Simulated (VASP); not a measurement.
# YAs (Fm-3m) in VASP: notebook, part 2 of 2

VASP 6.6.1. The steps go on from the part before.

**3. Relaxation of cell and atoms, PBEsol**

INCAR reads:

```
ALGO = Fast
EDIFF = 1E-7
EDIFFG = -0.005
ENCUT = 600
GGA = PS
IBRION = 2
ISIF = 3
ISMEAR = 0
LASPH = T
LCHARG = F
LREAL = F
LWAVE = F
NELM = 100
NSW = 70
PREC = Accurate
SIGMA = 0.1
```

KPOINTS reads:

```
k-points
0
Gamma
  12 12 12
```

POSCAR reads:

```
YAs
1.0
    0.0000000000      2.9125925158      2.9125925158
    2.9125925158      0.0000000000      2.9125925158
    2.9125925158      2.9125925158      0.0000000000
Y As
1 1
Direct
    0.5000000000      0.5000000000      0.5000000000
    0.0000000000      0.0000000000      0.0000000000
```

Potentials or basis: VASP PAW PBE potentials, release 64 (Y_sv, As).

Command:

```bash
cat potpaw_PBE.64/Y_sv/POTCAR potpaw_PBE.64/As/POTCAR > POTCAR
mpirun -np 1 vasp_std > vasp.out
```

OUTCAR:

```text
EDIFF = 1E-7
   EDIFFG = -0.005
   ENCUT = 600
   GGA = PS
   IBRION = 2
   ISIF = 3
   ISMEAR = 0
   LASPH = T
   LREAL = F
   NELM = 100
   NSW = 70
   PREC = Accurate

 ion  position               nearest neighbor table
   1  0.500  0.500  0.500-   2 2.91   2 2.91   2 2.91   2 2.91   2 2.91   2 2.91
   2  0.000  0.000  0.000-   1 2.91   1 2.91   1 2.91   1 2.91   1 2.91   1 2.91

  LATTYP: Found a face centered cubic cell.
 ALAT       =     5.8251850316

  Lattice vectors:

 A1 = (   0.0000000000,   2.9125925158,   2.9125925158)
 A2 = (   2.9125925158,   0.0000000000,   2.9125925158)
 A3 = (   2.9125925158,   2.9125925158,   0.0000000000)

Analysis of symmetry for initial positions (statically):
=====================================================================
 Subroutine PRICEL returns:
 Original cell was already a primitive cell.

 Routine SETGRP: Setting up the symmetry group for a
 face centered cubic supercell.

 Subroutine GETGRP returns: Found 48 space group operations
 (whereof 48 operations were pure point group operations)
 out of a pool of 48 trial point group operations.

The static configuration has the point symmetry O_h .

Analysis of symmetry for dynamics (positions and initial velocities):
=====================================================================
 Subroutine PRICEL returns:
 Original cell was already a primitive cell.

 Routine SETGRP: Setting up the symmetry group for a
 face centered cubic supercell.

 Subroutine GETGRP returns: Found 48 space group operations
 (whereof 48 operations were pure point group operations)
 out of a pool of 48 trial point group operations.

The dynamic configuration has the point symmetry O_h .

 Subroutine INISYM returns: Found 48 space group operations
 (whereof 48 operations are pure point group operations),
 and found     1 'primitive' translations

----------------------------------------------------------------------------------------

                                     Primitive cell

  volume of cell :      49.4162
[... 136 lines left out ...]
  ext. energy  EPLUGINS =         0.00000000
  ---------------------------------------------------
  free energy    TOTEN  =       -15.08764067 eV

  energy without entropy =      -15.08612559  energy(sigma->0) =      -15.08688313

------------------------ aborting loop because EDIFF is reached ----------------------------------------

  FORCE on cell =-STRESS in cart. coord.  units (eV):
  Direction    XX          YY          ZZ          XY          YZ          ZX
  --------------------------------------------------------------------------------------
  -------------------------------------------------------------------------------------
  Total       -0.9077397     -0.9077397     -0.9077397      0.0000000      0.0000000     -0.0000000
  in kB      -29.4308450    -29.4308450    -29.4308450      0.0000000      0.0000000     -0.0000000
  external PRESSURE =     -29.4308450 kB  Pullay stress =       0.0000000 kB
[... 59 lines left out ...]
--------------------------------------- Ionic step        3  -------------------------------------------

 number of electron      16.0000000 magnetization

 Free energy of the ion-electron system (eV)
  ---------------------------------------------------
  ext. energy  EPLUGINS =         0.00000000
  ---------------------------------------------------
  free energy    TOTEN  =       -15.10550964 eV

  energy without entropy =      -15.10410272  energy(sigma->0) =      -15.10480618

 E-fermi :   4.1203     XC(G=0): -10.2581

 val. band max:        3.9158220669   @ k =   0.3333   0.3333   0.0000
 cond. band min:       4.1258827401   @ k =   0.5000   0.4167   0.0000
 fundamental gap:      0.2100606731
 Fermi energy:         4.1203205195

 k-point     1 :       0.0000    0.0000    0.0000
  band No.  band energies     occupation
      1     -38.0841      2.00000
      2     -18.0550      2.00000
      3     -18.0550      2.00000
      4     -18.0550      2.00000
      5      -6.9607      2.00000
      6       4.6478      0.00000
      7       4.6478      0.00000
      8       4.6478      0.00000
      9       5.4699      0.00000
     10       5.4699      0.00000
     11       5.4702      0.00000
     12       6.2922      0.00000
[... 331 lines left out ...]
 k-point    24 :      -0.4167    0.1667    0.0000
  band No.  band energies     occupation
      1     -38.0675      2.00000
      2     -18.2699      2.00000
      3     -18.1137      2.00000
      4     -18.0810      2.00000
      5      -5.5165      2.00000
      6       0.0765      2.00000
      7       1.9217      2.00000
      8       2.1674      2.00000
      9       7.1478      0.00000
     10       7.6978      0.00000
     11       7.7561      0.00000
     12       9.3868      0.00000

 [... further k-points ...]

------------------------ aborting loop because EDIFF is reached ----------------------------------------

  FORCE on cell =-STRESS in cart. coord.  units (eV):
  Direction    XX          YY          ZZ          XY          YZ          ZX
  --------------------------------------------------------------------------------------
  -------------------------------------------------------------------------------------
  Total        0.0069704      0.0069704      0.0069704      0.0000000      0.0000000     -0.0000000
  in kB        0.2349091      0.2349091      0.2349091      0.0000000      0.0000000     -0.0000000
  external PRESSURE =       0.2349091 kB  Pullay stress =       0.0000000 kB
[... 17 lines left out ...]
  FREE ENERGIE OF THE ION-ELECTRON SYSTEM (eV)
  ---------------------------------------------------
  free  energy   TOTEN  =       -15.1055096353 eV

  energy  without entropy=      -15.1041027203  energy(sigma->0) =      -15.10480618

 reached required accuracy - stopping structural energy minimisation
```

OSZICAR:

```text
N       E                     dE             d eps       ncg     rms          rms(c)
DAV:   1     0.497573082600E+02    0.49757E+02   -0.86499E+03  1728   0.139E+03
DAV:   2    -0.122163774917E+02   -0.61974E+02   -0.57978E+02  2068   0.237E+02
[... 52 lines left out ...]
RMM:   8    -0.151055222988E+02   -0.10542E-04   -0.15830E-04  2159   0.968E-02    0.850E-02
RMM:   9    -0.151055121735E+02    0.10125E-04   -0.53408E-05  2258   0.577E-02    0.547E-02
RMM:  10    -0.151055091616E+02    0.30120E-05   -0.39209E-05  2040   0.591E-02    0.168E-02
RMM:  11    -0.151055093693E+02   -0.20773E-06   -0.95995E-06  2201   0.204E-02    0.591E-03
RMM:  12    -0.151055095882E+02   -0.21888E-06   -0.31026E-06  2252   0.111E-02    0.616E-03
RMM:  13    -0.151055096353E+02   -0.47185E-07   -0.92271E-07  1674   0.500E-03
   3 F= -.15105510E+02 E0= -.15104806E+02  d E =-.178690E-01
```

CONTCAR:

```text
YAs
   1.00000000000000
    -0.0000000000000000    2.8752782719397407    2.8752782719397407
     2.8752782719397407    0.0000000000000000    2.8752782719397407
     2.8752782719397407    2.8752782719397407    0.0000000000000000
  Y               As
     1     1
Direct
     0.5000000000000000    0.5000000000000000    0.5000000000000000
     0.0000000000000000    0.0000000000000000    0.0000000000000000

  0.00000000E+00  0.00000000E+00  0.00000000E+00
  0.00000000E+00  0.00000000E+00  0.00000000E+00
```

Wall time 2.6 min (1 thread of Intel Xeon Platinum 8488C (Sapphire Rapids), shared host); peak memory 0.3 GiB.

What came out:

- Free energy: -15.1055 eV
- Relaxed volume: 23.77 Å³/atom
- Relaxed cell: a = 4.066 Å, b = 4.066 Å, c = 4.066 Å, α = 60.00°, β = 60.00°, γ = 60.00°
- Space group after relaxing (to 0.05 Å): Fm-3m (No. 225)
- Energy gained by relaxing: 8.9 meV/atom
- Ionic steps: 3
- Pressure after relaxing: 0.0 GPa
- Band gap on the k mesh: none (metal or under the smearing width)

The path:
```tsv
step	energy change (eV)	largest force (eV/Å)	pressure (GPa)	volume (Å³)
1	0.0000	0.0000	-2.94	49.42
2	-0.0083	0.0000	2.42	46.24
3	-0.0179	0.0000	0.02	47.54
```

Final structure:
```
CELL_PARAMETERS angstrom
0.00000 2.87528 2.87528
2.87528 0.00000 2.87528
2.87528 2.87528 0.00000
ATOMIC_POSITIONS crystal
Y 0.50000 0.50000 0.50000
As 0.00000 0.00000 0.00000
```

Caveat: the PAW data sets were made with another functional, which shifts forces and pressure a little.
